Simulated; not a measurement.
# CdS and its denser forms

Method: DFT PBE, scalar-relativistic, plane waves, PAW. All cells share a 420 eV cutoff and Γ-centred k meshes spaced at most about 0.3 Å⁻¹ (2π included). No spin polarisation.

All energies are static (0 K, no zero-point motion). All cells are relaxed at this level.

| form | space group | conventional cell | V (Å³/atom) | E over A (meV/atom) |
| --- | --- | --- | --- | --- |
| A | P6_3mc (No. 186) | a = 4.197 Å, c = 6.828 Å | 26.04 | 0 |
| B | Fdd2 (No. 43) | a = 3.879 Å, b = 7.560 Å, c = 12.819 Å | 23.50 | 119 |
| C | Fm-3m (No. 225) | a = 5.495 Å | 20.74 | 136 |

Problem. Estimate the pressure at which each denser form shown overtakes A in enthalpy, neglecting compression, and say which comes first.

Solution. With H = E + PV and fixed volumes, the enthalpies cross at P = ΔE/(V_A − V) for a denser form of volume V). For B: 0.119 eV / 2.54 Å³ = 0.0469 eV/Å³ = 7.5 GPa. For C: 0.136 eV / 5.30 Å³ = 0.0257 eV/Å³ = 4.1 GPa. (1 eV/Å³ = 160.2 GPa.) C comes first. Past that, no form computed is denser than C, so the others never become lowest. The more open form is usually the softer one, so ΔV shrinks under load and the true crossing tends to lie higher; dense phases that weren't computed may step in before it.

Problem. How much more entropy per atom would B need to be favoured over A at 300 K and zero pressure?

Solution. ΔS = ΔE/T = 0.119 eV / 300 K, and with k_B = 8.617×10⁻⁵ eV/K that is 4.6 k_B per atom. Vibrational entropies of polymorphs differ by a few tenths of k_B per atom as a rule, so this is out of reach.

Origin: A, reached from a cell as deposited in COD, among other starts; B, invented; C, reached from a Materials Project cell, among other starts. Shaken at random and relaxed again, A came back. Shaken at random and relaxed again, B came back. Some structure types and database cells were kept out of the candidates from the start, so a known form may be missing.
